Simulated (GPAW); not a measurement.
# CoPd3 (Pm-3m) in GPAW: further runs, part 2 of 2

GPAW 26.7.0. Earlier steps stand in the parts before.

### 6 Band structure, PBEsol+U, collinear spin, ferromagnetic start

Input file run.py:

```python
from ase import Atoms
from ase.dft.bandgap import bandgap
from ase.io import write
from ase.units import GPa
from gpaw import GPAW, PW, setup_paths

setup_paths.insert(0, '.')

atoms = Atoms(['Pd', 'Pd', 'Pd', 'Co'],
              cell=[[3.85037485, 0.0, 0.0],
                    [0.0, 3.85037485, 0.0],
                    [0.0, 0.0, 3.85037485]],
              scaled_positions=[[0.5, 0.5, 0.0],
                                [0.5, 0.0, 0.5],
                                [0.0, 0.5, 0.5],
                                [0.0, 0.0, 0.0]],
              pbc=True)
atoms.set_initial_magnetic_moments([0.0, 0.0, 0.0, 2.0])

calc = GPAW(mode=PW(600),
            xc='PBEsol',
            kpts={'size': (6, 6, 6), 'gamma': True},
            occupations={'name': 'fermi-dirac', 'width': 0.05},
            setups={'Co': ':d,4.0'},
            nbands=50,
            convergence={'density': 1e-05, 'energy': 1e-05},
            maxiter=150,
            txt='gpaw.txt')
atoms.calc = calc
energy = atoms.get_potential_energy()
forces = atoms.get_forces()
stress = atoms.get_stress()
calc.write('gs.gpw')
write('result.traj', atoms)
print(f'Energy: {energy:.6f} eV')
print('Forces (eV/A):')
print(forces.round(4))
print('Stress (GPa):', (stress / GPa).round(3))
print('Moments:', calc.get_magnetic_moments().round(3))
print('Fermi level:', round(calc.get_fermi_level(), 4), 'eV')
print(f'Gap: {bandgap(calc)[0]:.4f} eV, direct: {bandgap(calc, direct=True)[0]:.4f} eV')

path = atoms.cell.bandpath('GXMGRX,MR', npoints=100, eps=1e-4)
bs_calc = calc.fixed_density(kpts=path, symmetry='off', nbands=69,
                             convergence={'bands': 'CBM+6.0', 'eigenstates': 1e-6}, txt='bands.txt')
bs = bs_calc.band_structure()
bs.write('bs.json')
print(f'Gap on the path: {bandgap(bs_calc)[0]:.4f} eV')
```

Potentials or basis: PAW data sets generated in the run's folder for this functional, pw.

Started as:

```console
$ gpaw-setup -f PBEsol Co Pd
$ OMP_NUM_THREADS=1 python run.py
```

gpaw.txt:

```text
__  _  _
 | _ |_)|_||  |
 |__||  | ||/\| - 26.7.0

Input parameters:
  mode=PW(ecut=600.0),
  convergence={'density': 1e-05, 'energy': 1e-05},
  kpts=MonkhorstPack(size=(6, 6, 6), gamma=True),
  maxiter=150,
  nbands=50,
  occupations=Occupations(name='fermi-dirac', width=0.05),
  setups={'Co': ':d,4.0'},
  xc=XC(name='PBEsol')

Diagonalizing LCAO Hamiltonian
Converting LCAO to pw mode
   .--------.
  /|        |
 * |        |
 |Pd        |
 | |        |
 | .-Pd-----.
 |/    Pd  /
 Co-------*

Atoms  # Å, Bohr magnetons
|   | symbol |        x |        y |        z |    initial magnetic moments |
|---|--------|----------|----------|----------|-----------------------------|
| 0 |     Pd | 1.925187 | 1.925187 | 0.000000 | ( 0.0000,  0.0000,  0.0000) |
| 1 |     Pd | 1.925187 | 0.000000 | 1.925187 | ( 0.0000,  0.0000,  0.0000) |
| 2 |     Pd | 0.000000 | 1.925187 | 1.925187 | ( 0.0000,  0.0000,  0.0000) |
| 3 |     Co | 0.000000 | 0.000000 | 0.000000 | ( 0.0000,  0.0000,  2.0000) |

Unit cell  # Å
| periodic |        x |        y |        z |  lengths |    angles |
|----------|----------|----------|----------|----------|-----------|
|      yes | 3.850375 | 0.000000 | 0.000000 | 3.850375 | 90.000000 |
|      yes | 0.000000 | 3.850375 | 0.000000 | 3.850375 | 90.000000 |
|      yes | 0.000000 | 0.000000 | 3.850375 | 3.850375 | 90.000000 |

Number of symmetries: 48
Symmetry operations  # r_c * U_cc + t_c -> r_c
|    | kind |            matrix            |
|----|------|------------------------------|
|  0 |  E   |  1, 0, 0,  0, 1, 0,  0, 0, 1 |
|  1 |  σ   |  1, 0, 0,  0, 1, 0,  0, 0,-1 |
|  2 |  σ   |  1, 0, 0,  0, 0, 1,  0, 1, 0 |
|  3 |  C4  |  1, 0, 0,  0, 0, 1,  0,-1, 0 |
|  4 |  C4  |  1, 0, 0,  0, 0,-1,  0, 1, 0 |
|  5 |  σ   |  1, 0, 0,  0, 0,-1,  0,-1, 0 |
|  6 |  σ   |  1, 0, 0,  0,-1, 0,  0, 0, 1 |
|  7 |  C2  |  1, 0, 0,  0,-1, 0,  0, 0,-1 |
|  8 |  σ   |  0, 1, 0,  1, 0, 0,  0, 0, 1 |
|  9 |  C2  |  0, 1, 0,  1, 0, 0,  0, 0,-1 |
| 10 |  C3  |  0, 1, 0,  0, 0, 1,  1, 0, 0 |
| 11 |  S6  |  0, 1, 0,  0, 0, 1, -1, 0, 0 |
| 12 |  S6  |  0, 1, 0,  0, 0,-1,  1, 0, 0 |
| 13 |  C3  |  0, 1, 0,  0, 0,-1, -1, 0, 0 |
| 14 |  C4  |  0, 1, 0, -1, 0, 0,  0, 0, 1 |
| 15 |  S4  |  0, 1, 0, -1, 0, 0,  0, 0,-1 |
| 16 |  C3  |  0, 0, 1,  1, 0, 0,  0, 1, 0 |
[... 167 lines left out ...]
SCF iterations
|iter     | |      energy | eigst |  dens |  magmom |
|---------|-|-------------|-------|-------|---------|
|iter:   1| |  -33.837277 | +0.43 |       |  +2.0013|
|iter:   2| |  -24.736242 | -1.10 | -0.68 |  +1.9188|
|iter:   3| |  -25.673669 | -0.90 | -0.77 |  +1.8305|
|iter:   4| |  -19.907189 | -1.35 | -0.85 |  +2.1071|
|iter:   5| |  -19.951264 | -2.10 | -1.20 |  +2.2438|
|iter:   6| |  -19.785952 | -2.50 | -1.22 |  +2.4692|
|iter:   7| |  -19.941252 | -2.75 | -1.44 |  +2.8529|
|iter:   8| |  -20.304421 | -2.84 | -1.60 |  +3.2057|
|iter:   9| |  -20.501759 | -3.38 | -2.04 |  +3.0170|
|iter:  10| |  -20.764938 | -2.63 | -1.99 |  +2.6100|
|iter:  11| |  -20.767500 | -3.52 | -1.82 |  +2.8213|
|iter:  12| |  -20.762552 | -3.74 | -2.03 |  +2.9734|
|iter:  13| |  -20.761907 | -4.69 | -2.46 |  +2.9741|
|iter:  14| |  -20.760046 | -4.84 | -2.62 |  +2.9950|
|iter:  15| |  -20.759945 | -5.69 | -3.09 |  +3.0010|
|iter:  16| |  -20.759979c| -6.79 | -3.45 |  +2.9960|
|iter:  17| |  -20.759932c| -6.25 | -3.45 |  +2.9990|
|iter:  18| |  -20.759934c| -7.07 | -4.05 |  +3.0005|
|iter:  19| |  -20.759941c| -7.86c| -4.45 |  +3.0016|
|iter:  20| |  -20.759940c| -7.64c| -4.67 |  +3.0023|
|iter:  21| |  -20.759941c| -8.25c| -5.11c|  +3.0027|

Converged in 21 steps
Energy contributions relative to reference atoms: (reference = -449350.661049)

Energy contributions:
  Kinetic:           9.773376
  Coulomb:         -19.522835
  Zero:             -0.602065
  External:          0.000000
  Xc:              -10.387067
  Entropy:          -0.042701
  Spinorbit:         0.000000
  ----------------------------
  Free energy:     -20.781291
  Extrapolated:    -20.759941

dipole moment: (-21.803296, -21.803296, -21.803296)  # |e|*Ang

Total magnetic moment: (0.000000, 0.000000, 3.002669)

Local magnetic moments
|        x |        y |        z |
|----------|----------|----------|
| 0.000000 | 0.000000 | 0.171601 |  # Pd   0
| 0.000000 | 0.000000 | 0.171601 |  # Pd   1
| 0.000000 | 0.000000 | 0.171601 |  # Pd   2
| 0.000000 | 0.000000 | 2.473270 |  # Co   3

Fermi level: 9.435
Eigenvalues  # (at kpt = [0.000, 0.000, 0.000])
| band index |      eig [eV] | occ [0-1] |      eig [eV] | occ [0-1] |
|------------|---------------|-----------|---------------|-----------|
|          0 |       -40.696 |     1.000 |       -40.533 |     1.000 |
|        ... |               |           |               |           |
|         17 |         5.369 |     1.000 |         7.283 |     1.000 |
|         18 |         5.369 |     1.000 |         7.283 |     1.000 |
|         19 |         6.653 |     1.000 |         7.744 |     1.000 |
|         20 |         6.653 |     1.000 |         7.744 |     1.000 |
|         21 |         7.972 |     1.000 |         8.949 |     1.000 |
|         22 |         7.972 |     1.000 |         8.949 |     1.000 |
[... 8 lines left out ...]
|         31 |        11.982 |     0.000 |        12.096 |     0.000 |
|         32 |        11.982 |     0.000 |        12.096 |     0.000 |
|        ... |               |           |               |           |
|         49 |        32.255 |     0.000 |        32.211 |     0.000 |

No gap
No difference between direct/indirect transitions

Forces  # eV/Ang
|       x |       y |       z |
|---------|---------|---------|
| 0.00000 | 0.00000 | 0.00000 |  # Pd   0
| 0.00000 | 0.00000 | 0.00000 |  # Pd   1
| 0.00000 | 0.00000 | 0.00000 |  # Pd   2
| 0.00000 | 0.00000 | 0.00000 |  # Co   3

Stress tensor  # eV/Ang^3
|        x |        y |        z |
|----------|----------|----------|
| 0.001642 | 0.000000 | 0.000000 |
| 0.000000 | 0.001642 | 0.000000 |
| 0.000000 | 0.000000 | 0.001642 |

# Writing to gs.gpw (mode='')
```

bands.txt:

```text
Diagonalizing LCAO Hamiltonian
Converting LCAO to pw mode
convergence criteria:
- Maximum integral of absolute [eigenst]ate change: 1e-06 eV^2 / valence electron
maximum number of iterations: 150

SCF iterations
|iter     | |      energy | eigst |  dens |  magmom |
[... 108 lines left out ...]
         [0.5       , 0.5       , 0.23076923],
         [0.5       , 0.5       , 0.26923077],
         [0.5       , 0.5       , 0.30769231],
         [0.5       , 0.5       , 0.34615385],
         [0.5       , 0.5       , 0.38461538],
         [0.5       , 0.5       , 0.42307692],
         [0.5       , 0.5       , 0.46153846],
         [0.5       , 0.5       , 0.5       ]])),
  maxiter=150,
  nbands=69,
  occupations=Occupations(name='fermi-dirac', width=0.05),
  setups={'Co': ':d,4.0'},
  symmetry=Symmetry(point_group=False, time_reversal=False),
  xc=XC(name='PBEsol')
```

Run time: 6.8 min. Hardware: 1 thread of Arm Neoverse V2, shared host; peak memory 0.75 GiB.

Results:

```
Free energy             : -20.7813 eV
Pressure                : -0.3 GPa
Band gap along the path : none (metal or under the smearing width)
Net moment              : 3.00 μB per cell
Site moments            : Pd +0.17; Co +2.47 μB
```

Levels at the corners of the path, in eV from the Fermi level:
Spin up:
| point | band 28 | band 29 | band 30 | band 31 | band 32 | band 33 |
| --- | --- | --- | --- | --- | --- | --- |
| Γ | 0.24 | 0.24 | 0.24 | 2.55 | 2.55 | 2.55 |
| X | -1.67 | -1.44 | -0.73 | 0.24 | 7.81 | 7.81 |
| M | -1.43 | -1.37 | 0.38 | 0.86 | 2.07 | 2.07 |
| Γ | 0.24 | 0.24 | 0.24 | 2.55 | 2.55 | 2.55 |
| R | -0.09 | -0.09 | 0.07 | 0.07 | 0.07 | 0.90 |
| X | -1.67 | -1.44 | -0.73 | 0.24 | 7.81 | 7.81 |
| M | -1.43 | -1.37 | 0.38 | 0.86 | 2.07 | 2.07 |
| R | -0.09 | -0.09 | 0.07 | 0.07 | 0.07 | 0.90 |
Spin down:
| point | band 25 | band 26 | band 27 | band 28 | band 29 | band 30 |
| --- | --- | --- | --- | --- | --- | --- |
| Γ | 0.42 | 0.42 | 0.42 | 2.37 | 2.37 | 2.37 |
| X | -1.39 | -1.35 | -0.61 | 0.42 | 1.13 | 1.13 |
| M | -1.84 | -1.26 | -1.24 | 1.33 | 1.36 | 1.36 |
| Γ | 0.42 | 0.42 | 0.42 | 2.37 | 2.37 | 2.37 |
| R | 0.07 | 0.07 | 0.16 | 0.16 | 0.16 | 0.84 |
| X | -1.39 | -1.35 | -0.61 | 0.42 | 1.13 | 1.13 |
| M | -1.84 | -1.26 | -1.24 | 1.33 | 1.36 | 1.36 |
| R | 0.07 | 0.07 | 0.16 | 0.16 | 0.16 | 0.84 |

Caveat: the U is typed as a test and isn't derived for this compound. The state reached can hang on the start; a lower one may exist.

### 7 The runs side by side

```csv
level,U,pressure (GPa),moment (μB)
PBEsol,-,-7.2,2.76
PBEsol+U,Co d U = 1 eV,-5.4,2.76
PBEsol+U,Co d U = 2 eV,-3.6,2.74
PBEsol+U,Co d U = 3 eV,-2.0,2.86
PBEsol+U,Co d U = 4 eV,-0.3,3.00
```

Alike in all rows: task band structure; potentials or basis PAW data sets generated in the run's folder for this functional, pw; spin collinear, ferromagnetic start; cell as given; k mesh 6 × 6 × 6; cutoff (eV) 600; smearing fermi-dirac 0.05 eV.

The pressure there spans -7.2 GPa (PBEsol) to -0.3 GPa (PBEsol+U); a positive pressure means that this level wants a larger cell, a negative one a smaller.

Caveats: the U is typed as a test and isn't derived for this compound (some runs).

Absolute energies hang on the potentials; compare differences alone.
